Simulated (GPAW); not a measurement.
# HfPbO3 (Pm-3m) in GPAW: further runs

The runs below take HfPbO3 through Born charges, dielectric tensor, with BEEF-vdW, PBE.

All numbers are computed with GPAW 26.7.0; they aren't measurements. Logs are shortened: lines on timing, memory, paths and dates and some standing lists are left out, and cuts for length are marked. The log counts tension as positive stress, the text compression.

## 1. The crystal as given

The structure is cubic, space group Pm-3m (No. 221). The conventional cell has a = 4.155 Å, b = 4.155 Å, c = 4.155 Å, α = 90.00°, β = 90.00°, γ = 90.00°. Pb (site symmetry m-3m) is surrounded by 12 O at 2.94 Å. Hf (site symmetry m-3m) has 6 O at 2.08 Å as nearest neighbours. O (site symmetry 4/mmm) has 2 Hf at 2.08 Å as nearest neighbours.

The cell comes from a database or a generator and needn't be the stable form of this composition.

## 2. Born charges, BEEF-vdW

Contents of run.py:

```python
import json
import numpy as np
from ase import Atoms
from ase.constraints import FixSymmetry
from ase.io import read, write
from ase.optimize import BFGS
from contextlib import redirect_stdout
from io import StringIO
from phonopy import Phonopy
from phonopy.structure.atoms import PhonopyAtoms
from gpaw import GPAW, PW
from gpaw.berryphase import polarization_phase

atoms = read('POSCAR')

calc = GPAW(mode=PW(680),
            xc={'name': 'BEEF-vdW', 'backend': 'libvdwxc'},
            kpts={'size': (4, 4, 4), 'gamma': True},
            occupations={'name': 'fermi-dirac', 'width': 0.01},
            nbands=38,
            convergence={'density': 1e-06, 'eigenstates': 1e-09},
            maxiter=150,
            txt='gpaw.txt')
atoms.calc = calc
atoms.set_constraint(FixSymmetry(atoms))
BFGS(atoms, trajectory='relax.traj', logfile='-').run(fmax=0.005, steps=40)
atoms.set_constraint()
energy = atoms.get_potential_energy()
forces = atoms.get_forces()
calc.write('gs.gpw')
write('result.traj', atoms)
print('Cell:', atoms.cell.cellpar().round(4))
print(atoms.get_scaled_positions().round(5))

n = len(atoms)
unit = PhonopyAtoms(symbols=atoms.get_chemical_symbols(), cell=atoms.cell[:], scaled_positions=atoms.get_scaled_positions())
ph = Phonopy(unit, supercell_matrix=np.eye(3, dtype=int), primitive_matrix=np.eye(3), symprec=1e-4)
ph.generate_displacements(distance=0.01, is_plusminus=True)
forces, phases = [], []
for i, move in enumerate(ph.dataset['first_atoms']):
    b = atoms.copy()
    b.positions[move['number']] += move['displacement']
    c = GPAW(mode=PW(680),
             xc={'name': 'BEEF-vdW', 'backend': 'libvdwxc'},
             kpts={'size': (4, 4, 4), 'gamma': True},
             occupations={'name': 'fermi-dirac', 'width': 0.01},
             nbands=38,
             convergence={'density': 1e-06, 'eigenstates': 1e-09},
             maxiter=150,
             symmetry='off',
             txt=f'disp-{i:02d}.txt')
    b.calc = c
    f = b.get_forces()
    forces.append(f - f.mean(axis=0))
    with redirect_stdout(StringIO()):
        phases.append(polarization_phase(calc=c)['phase_c'])
    print(move['number'], np.round(move['displacement'], 4), 'phases', phases[-1].round(5), flush=True)

# each pair of opposite moves, with its images under the space group
ops, cell, spos = ph.symmetry.symmetry_operations, atoms.cell[:].T, atoms.get_scaled_positions()
moves, dipoles = [[] for a in atoms], [[] for a in atoms]
for move, up, down in zip(ph.dataset['first_atoms'][::2], phases[::2], phases[1::2]):
    dphi = (up - down + np.pi) % (2 * np.pi) - np.pi
    dp = dphi @ atoms.cell[:] / (2 * np.pi)  # e A
    for w, t in zip(ops['rotations'], ops['translations']):
        x = w @ spos[move['number']] + t - spos
        b = np.linalg.norm(x - x.round(), axis=1).argmin()
        R = cell @ w @ np.linalg.inv(cell)
        moves[b].append(R @ move['displacement'] * 2)
        dipoles[b].append(R @ dp)
Z = np.array([np.linalg.lstsq(np.array(u), np.array(p), rcond=None)[0].T for u, p in zip(moves, dipoles)])  # Z[a, i, j] = dp_i / du_j
ph.forces = forces
ph.produce_force_constants()
ph.symmetrize_force_constants()
H = ph.force_constants.transpose(0, 2, 1, 3).reshape((3 * n, 3 * n))
rule = Z.sum(axis=0)
print('Sum of the charges:')
print(rule.round(4))
Z -= rule / n
for a in atoms:
    print(a.symbol)
    print(Z[a.index].round(3))
w = np.repeat(atoms.get_masses()**-0.5, 3)
omega2, modes = np.linalg.eigh(H * w * w[:, None])
nu = np.sign(omega2) * abs(omega2)**0.5 * 521.4709  # cm^-1
dipoles = np.einsum('aij,ajm->mi', Z, (modes * w[:, None]).reshape((n, 3, -1)))  # e / amu^0.5
optical = np.argsort(abs(omega2))[3:]
eps_ion = sum(np.outer(dipoles[m], dipoles[m]) / omega2[m] for m in optical) * 4 * np.pi * 14.399645 / atoms.get_volume()
for m in range(3 * n):
    print(f'{nu[m]:9.2f} cm^-1  IR {(dipoles[m]**2).sum():8.4f} e^2/amu')
print('Lattice part of the dielectric tensor:')
print(eps_ion.round(3))
json.dump({'Z': Z.tolist(), 'rule': rule.tolist(), 'nu': nu.tolist(), 'ir': (dipoles**2).sum(1).tolist(), 'eps_ion': eps_ion.tolist()},
          open('born.json', 'w'))
```

Contents of POSCAR:

```
HfPbO3
1.0
    4.1554810000      0.0000000000      0.0000000000
    0.0000000000      4.1554810000      0.0000000000
    0.0000000000      0.0000000000      4.1554810000
Pb Hf O
1 1 3
Direct
    0.0000000000      0.0000000000      0.0000000000
    0.5000000000      0.5000000000      0.5000000000
    0.5000000000      0.5000000000      0.0000000000
    0.5000000000      0.0000000000      0.5000000000
    0.0000000000      0.5000000000      0.5000000000
```

Potentials or basis: GPAW PAW data sets (gpaw-data 1.2.1), pw.

Command:

```bash
$ OMP_NUM_THREADS=1 python run.py
```

gpaw.txt:

```text
__  _  _
 | _ |_)|_||  |
 |__||  | ||/\| - 26.7.0

Input parameters:
  mode=PW(ecut=680.0),
  convergence={'density': 1e-06, 'eigenstates': 1e-09},
  kpts=MonkhorstPack(size=(4, 4, 4), gamma=True),
  maxiter=150,
  nbands=38,
  occupations=Occupations(name='fermi-dirac', width=0.01),
  xc=XC(name='BEEF-vdW', backend='libvdwxc')

Diagonalizing LCAO Hamiltonian
Converting LCAO to pw mode
    .---------.
   /|         |
  / |         |
 *  |         |
 | O|   Hf    |
 |  .-O-------.
 | /    O    /
 |/         /
 Pb--------*

Atoms  # Å, Bohr magnetons
|   | symbol |        x |        y |        z |    initial magnetic moments |
|---|--------|----------|----------|----------|-----------------------------|
| 0 |     Pb | 0.000000 | 0.000000 | 0.000000 | ( 0.0000,  0.0000,  0.0000) |
| 1 |     Hf | 2.077741 | 2.077741 | 2.077741 | ( 0.0000,  0.0000,  0.0000) |
| 2 |      O | 2.077741 | 2.077741 | 0.000000 | ( 0.0000,  0.0000,  0.0000) |
| 3 |      O | 2.077741 | 0.000000 | 2.077741 | ( 0.0000,  0.0000,  0.0000) |
| 4 |      O | 0.000000 | 2.077741 | 2.077741 | ( 0.0000,  0.0000,  0.0000) |

Unit cell  # Å
| periodic |        x |        y |        z |  lengths |    angles |
|----------|----------|----------|----------|----------|-----------|
|      yes | 4.155481 | 0.000000 | 0.000000 | 4.155481 | 90.000000 |
|      yes | 0.000000 | 4.155481 | 0.000000 | 4.155481 | 90.000000 |
|      yes | 0.000000 | 0.000000 | 4.155481 | 4.155481 | 90.000000 |

Number of symmetries: 48
Symmetry operations  # r_c * U_cc + t_c -> r_c
|    | kind |            matrix            |
|----|------|------------------------------|
|  0 |  E   |  1, 0, 0,  0, 1, 0,  0, 0, 1 |
|  1 |  σ   |  1, 0, 0,  0, 1, 0,  0, 0,-1 |
|  2 |  σ   |  1, 0, 0,  0, 0, 1,  0, 1, 0 |
|  3 |  C4  |  1, 0, 0,  0, 0, 1,  0,-1, 0 |
|  4 |  C4  |  1, 0, 0,  0, 0,-1,  0, 1, 0 |
|  5 |  σ   |  1, 0, 0,  0, 0,-1,  0,-1, 0 |
|  6 |  σ   |  1, 0, 0,  0,-1, 0,  0, 0, 1 |
|  7 |  C2  |  1, 0, 0,  0,-1, 0,  0, 0,-1 |
|  8 |  σ   |  0, 1, 0,  1, 0, 0,  0, 0, 1 |
|  9 |  C2  |  0, 1, 0,  1, 0, 0,  0, 0,-1 |
| 10 |  C3  |  0, 1, 0,  0, 0, 1,  1, 0, 0 |
| 11 |  S6  |  0, 1, 0,  0, 0, 1, -1, 0, 0 |
| 12 |  S6  |  0, 1, 0,  0, 0,-1,  1, 0, 0 |
| 13 |  C3  |  0, 1, 0,  0, 0,-1, -1, 0, 0 |
| 14 |  C4  |  0, 1, 0, -1, 0, 0,  0, 0, 1 |
| 15 |  S4  |  0, 1, 0, -1, 0, 0,  0, 0,-1 |
| 16 |  C3  |  0, 0, 1,  1, 0, 0,  0, 1, 0 |
| 17 |  S6  |  0, 0, 1,  1, 0, 0,  0,-1, 0 |
| 18 |  σ   |  0, 0, 1,  0, 1, 0,  1, 0, 0 |
| 19 |  C4  |  0, 0, 1,  0, 1, 0, -1, 0, 0 |
| 20 |  C2  |  0, 0, 1,  0,-1, 0,  1, 0, 0 |
| 21 |  S4  |  0, 0, 1,  0,-1, 0, -1, 0, 0 |
| 22 |  S6  |  0, 0, 1, -1, 0, 0,  0, 1, 0 |
| 23 |  C3  |  0, 0, 1, -1, 0, 0,  0,-1, 0 |
| 24 |  S6  |  0, 0,-1,  1, 0, 0,  0, 1, 0 |
| 25 |  C3  |  0, 0,-1,  1, 0, 0,  0,-1, 0 |
| 26 |  C4  |  0, 0,-1,  0, 1, 0,  1, 0, 0 |
| 27 |  σ   |  0, 0,-1,  0, 1, 0, -1, 0, 0 |
| 28 |  S4  |  0, 0,-1,  0,-1, 0,  1, 0, 0 |
| 29 |  C2  |  0, 0,-1,  0,-1, 0, -1, 0, 0 |
| 30 |  C3  |  0, 0,-1, -1, 0, 0,  0, 1, 0 |
| 31 |  S6  |  0, 0,-1, -1, 0, 0,  0,-1, 0 |
| 32 |  C4  |  0,-1, 0,  1, 0, 0,  0, 0, 1 |
| 33 |  S4  |  0,-1, 0,  1, 0, 0,  0, 0,-1 |
| 34 |  S6  |  0,-1, 0,  0, 0, 1,  1, 0, 0 |
| 35 |  C3  |  0,-1, 0,  0, 0, 1, -1, 0, 0 |
| 36 |  C3  |  0,-1, 0,  0, 0,-1,  1, 0, 0 |
| 37 |  S6  |  0,-1, 0,  0, 0,-1, -1, 0, 0 |
| 38 |  σ   |  0,-1, 0, -1, 0, 0,  0, 0, 1 |
| 39 |  C2  |  0,-1, 0, -1, 0, 0,  0, 0,-1 |
| 40 |  σ   | -1, 0, 0,  0, 1, 0,  0, 0, 1 |
| 41 |  C2  | -1, 0, 0,  0, 1, 0,  0, 0,-1 |
| 42 |  C2  | -1, 0, 0,  0, 0, 1,  0, 1, 0 |
| 43 |  S4  | -1, 0, 0,  0, 0, 1,  0,-1, 0 |
| 44 |  S4  | -1, 0, 0,  0, 0,-1,  0, 1, 0 |
| 45 |  C2  | -1, 0, 0,  0, 0,-1,  0,-1, 0 |
| 46 |  C2  | -1, 0, 0,  0,-1, 0,  0, 0, 1 |
| 47 |  i   | -1, 0, 0,  0,-1, 0,  0, 0,-1 |

BZ-sampling:
  Number of BZ points: 64
  Number of IBZ points: 10

  Monkhorst-Pack size: [4, 4, 4]
  Monkhorst-Pack shift: [0.125, 0.125, 0.125]

K-points  # in reciprocal-cell coordinates
|   |                                coordinates |     weight |
|---|--------------------------------------------|------------|
| 0 | (  0.00000000,   0.00000000,   0.00000000) | 0.01562500 |
| 1 | (  0.25000000,   0.00000000,   0.00000000) | 0.09375000 |
| 2 | (  0.25000000,   0.25000000,   0.00000000) | 0.18750000 |
| 3 | (  0.25000000,   0.25000000,   0.25000000) | 0.12500000 |
| 4 | (  0.50000000,   0.00000000,   0.00000000) | 0.04687500 |
| 5 | (  0.50000000,   0.25000000,   0.00000000) | 0.18750000 |
| 6 | (  0.50000000,   0.25000000,   0.25000000) | 0.18750000 |
| 7 | (  0.50000000,   0.50000000,   0.00000000) | 0.04687500 |
| 8 | (  0.50000000,   0.50000000,   0.25000000) | 0.09375000 |
| 9 | (  0.50000000,   0.50000000,   0.50000000) | 0.01562500 |

Plane wave coefficients: 2945
Cutoff: 680.0 eV

Spin-components: 1 (collinear spins)
Bands:           38
Projectors:      27
Spin-degeneracy: 2
Datatype:        complex128

Parallelization:
  kpt:    1
  domain: 1
  band:   1

Density:
  Valence electrons: 44.0
  Components: 1
  Grid points: [25 25 25]
  Charge: 0.0  # |e|

Potential:
  Grid points: [25 25 25]

species:
  Pb:
    name:    Lead
    Z:       82.0
    valence: 14
    core:    68
    charge:  0.0  # [|e|]
    compensation charges:
      type: gauss
      rc: 0.38  # [Å]
      lmax: 2
    cutoffs:
      filter: 2.36  # [Å]
      core: 2.43  # [Å]
    projectors
    | kind |    occ | energy [eV] | rcut [Å] |
    |------|--------|-------------|----------|
    |   6s |  2.000 |     -11.969 |    1.259 |
    |   6p |  2.000 |      -3.506 |    1.275 |
    |   5d | 10.000 |     -21.211 |    1.217 |
    |    s |        |      15.243 |    1.259 |
    |    p |        |      23.705 |    1.275 |
    |    d |        |       6.001 |    1.217 |

    Using partial waves for Pb as LCAO basis

  Hf:
    name:    Hafnium
    Z:       72.0
    valence: 12
    core:    60
    charge:  0.0  # [|e|]
    compensation charges:
      type: gauss
      rc: 0.41  # [Å]
      lmax: 2
    cutoffs:
      filter: 2.36  # [Å]
      core: 4.02  # [Å]
    projectors
    | kind |    occ | energy [eV] | rcut [Å] |
    |------|--------|-------------|----------|
    |   5s |  2.000 |     -66.831 |    1.397 |
    |   6s |  2.000 |      -5.097 |    1.397 |
    |   5p |  6.000 |     -35.599 |    1.307 |
    |   6p |  0.000 |      -1.401 |    1.307 |
    |   5d |  2.000 |      -2.699 |    1.334 |
    |    d |        |      24.513 |    1.334 |

    Using partial waves for Hf as LCAO basis

  O:
    name:    Oxygen
    Z:       8.0
    valence: 6
    core:    2
    charge:  0.0  # [|e|]
    compensation charges:
      type: gauss
      rc: 0.21  # [Å]
      lmax: 2
    cutoffs:
      filter: 1.17  # [Å]
      core: 0.83  # [Å]
    projectors
    | kind |    occ | energy [eV] | rcut [Å] |
    |------|--------|-------------|----------|
    |   2s |  2.000 |     -23.961 |    0.688 |
    |   2p |  4.000 |      -9.029 |    0.598 |
    |    s |        |       3.251 |    0.688 |
    |    p |        |      18.182 |    0.598 |
    |    d |        |       0.000 |    0.619 |

    Using partial waves for O as LCAO basis

Reference energy: -983283.135543  # eV

eigensolver:
  PPCG
  Converge bands: occupied
  niter=2

density mixing:
  MSR1-Mixer
  Pratt-step length: 0.05
  Maximum mixing coefficient: 0.75
  Old densities: 10
  SVD Regularization: 0.005
  Good broyden scale: 1.0
  Trust region scale: 1.0
  Backstep threshold: 4.0
  History deletion threshold: 6.0
  Fourier metric: weight=20.0, sigma=0.015

occupation numbers:
  Fermi-Dirac:
    width: 0.0100  # eV

poisson solver:
  ecut: 5440.0  # eV

xc functional:
  name: vdW-BEEF with libvdwxc
  Mode: serial
  Semilocal: BEEVDW with 2 nearest neighbor stencil
  Corresponding non-local functional: vdW-DF2
  Local blocksize: 50 x 50 x 50
  PAW datasets: PBE

convergence criteria:
- Maximum integral of absolute [dens]ity change: 1e-06 electrons / valence electron
- Maximum integral of absolute [eigenst]ate change: 1e-09 eV^2 / valence electron
- Maximum [total energy] change in last 3 cyles: 0.0005 eV / valence electron
maximum number of iterations: 150

SCF iterations
|iter     | |      energy | eigst |  dens |
|---------|-|-------------|-------|-------|
|iter:   1| | -717.871923 | +0.25 |       |
|iter:   2| | -715.611784 | -1.55 | -0.82 |
|iter:   3| | -710.047614 | -0.57 | -0.88 |
|iter:   4| | -709.993029 | -2.31 | -1.45 |
|iter:   5| | -710.001890 | -2.75 | -1.70 |
|iter:   6| | -710.002666c| -4.22 | -2.51 |
|iter:   7| | -710.002976c| -4.91 | -2.98 |
|iter:   8| | -710.002974c| -6.27 | -3.71 |
|iter:   9| | -710.002976c| -7.22 | -4.24 |
|iter:  10| | -710.002976c| -8.06 | -4.85 |
|iter:  11| | -710.002976c| -9.59c| -5.73 |
|iter:  12| | -710.002976c|-10.15c| -6.17c|

Converged in 12 steps
Energy contributions relative to reference atoms: (reference = -983283.135543)

Energy contributions:
  Kinetic:         114.330563
  Coulomb:        -113.524485
  Zero:              0.055101
  External:          0.000000
  Xc:             -710.864156
  Entropy:          -0.000000
  Spinorbit:         0.000000
  ----------------------------
  Free energy:    -710.002976
  Extrapolated:   -710.002976

dipole moment: (-28.984262, -28.984262, -28.984262)  # |e|*Ang

Fermi level: 6.323
Eigenvalues  # (at kpt = [0.000, 0.000, 0.000])
| band index |      eig [eV] | occ [0-2] |
|------------|---------------|-----------|
|          0 |       -54.447 |     2.000 |
|        ... |               |           |
|         14 |         3.370 |     2.000 |
|         15 |         3.370 |     2.000 |
|         16 |         5.041 |     2.000 |
|         17 |         5.041 |     2.000 |
|         18 |         5.041 |     2.000 |
|         19 |         5.502 |     2.000 |
[... 8 lines left out ...]
|         28 |        14.329 |     0.000 |
|         29 |        14.329 |     0.000 |
|        ... |               |           |
|         37 |        24.147 |     0.000 |

Gap: 2.545 eV
Transition (v -> c):
  (s=0, k=7, n=21, [0.50, 0.50, 0.00]) -> (s=0, k=4, n=22, [0.50, 0.00, 0.00])
Direct/indirect transitions are different
Direct gap: 2.559 eV
Transition at: (s=0, k=4, n=21, [0.50, 0.00, 0.00])

Forces  # eV/Ang
|        x |        y |       z |
|----------|----------|---------|
|  0.00000 |  0.00000 | 0.00000 |  # Pb   0
|  0.00000 |  0.00000 | 0.00000 |  # Hf   1
| -0.00000 | -0.00000 | 0.00000 |  # O    2
| -0.00000 |  0.00000 | 0.00000 |  # O    3
|  0.00000 |  0.00000 | 0.00000 |  # O    4

# Writing to gs.gpw (mode='')
```

Wall time 14 min (1 thread of Intel Xeon Platinum 8375C at 2.90GHz (Ice Lake), shared host); peak memory 1.2 GiB.

Results:

- Free energy: -710.0030 eV
- Band gap on the k mesh: 2.55 eV, indirect (least direct gap 2.56 eV)
- Born charges (mean of the diagonal): Pb +3.88; Hf +5.50; O -3.13 e
- Highest phonon frequency at Γ, LO-TO splitting left out: 579 cm⁻¹
- Most unstable mode: 109i cm⁻¹

Final structure:
```
CELL_PARAMETERS angstrom
4.15548 0.00000 0.00000
0.00000 4.15548 0.00000
0.00000 0.00000 4.15548
ATOMIC_POSITIONS crystal
Pb 0.00000 0.00000 0.00000
Hf 0.50000 0.50000 0.50000
O 0.50000 0.50000 0.00000
O 0.50000 0.00000 0.50000
O 0.00000 0.50000 0.50000
```

Phonon frequencies in cm⁻¹ (negative: imaginary):
```csv
q point,frequencies
"(0.000, 0.000, 0.000)",-109 -109 -109 0 0 0 86 86 86 146 146 146 579 579 579
```

Born effective charge tensors (e):
atom 1, Pb
```
3.88 0.00 0.00
0.00 3.88 0.00
0.00 0.00 3.88
```
atom 2, Hf
```
5.50 0.00 0.00
0.00 5.50 0.00
0.00 0.00 5.50
```
atom 3, O
```
-2.52  0.00  0.00
 0.00 -2.52  0.00
 0.00  0.00 -4.34
```
atom 4, O
```
-2.52  0.00  0.00
 0.00 -4.34  0.00
 0.00  0.00 -2.52
```
atom 5, O
```
-4.34  0.00  0.00
 0.00 -2.52  0.00
 0.00  0.00 -2.52
```

Caveat: the k mesh is coarse; some modes are imaginary; the LO-TO splitting is left out; spin-orbit coupling is left out, which as a rule narrows the gap of such compounds by several tenths of an eV.

(Continued in part 2 of 2.)
